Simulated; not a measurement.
Runs of the program on TiH. The structure is tetragonal, space group P4_2/mmc (No. 131). Conventional cell: a = 2.947 Å, b = 2.947 Å, c = 4.568 Å, α = 90.00°, β = 90.00°, γ = 90.00°. Ti (site symmetry mmm) has 4 H at 1.86 Å as nearest neighbours. Around H (site symmetry -4m2) lie 4 Ti at 1.86 Å. The cell comes from a database or a generator and needn't be the stable form of this composition.

```csv
share of exact exchange,pressure (GPa)
0.1,-0.5
0.2,-1.9
0.05,(a)
0.15,-1.2
```

Alike in all rows: task single point; level HSE06 form with a typed share of exact exchange; potentials or basis built-in PAW; no spin polarisation; cell as given; k mesh 5 × 5 × 3; cutoff (eV) 420; smearing fermi-dirac 0.05 eV; the mesh is coarse, so values aren't converged.

Question: Fill in the values left out.

Answer: (a) 0.2.

Caveats: all runs use coarse meshes; the PAW data sets come from PBE, with cores solved anew for the run's functional, which leaves a small shift of forces and pressure; the thresholds are loose for stress.

Time and hardware: 4 timed runs behind this (inputs of 4 atoms) took 8.2 to 9.6 s of wall time each, on 2 threads of Intel Xeon 6975P-C (Granite Rapids). The hosts were shared, so the times are rough. The program was a development build.
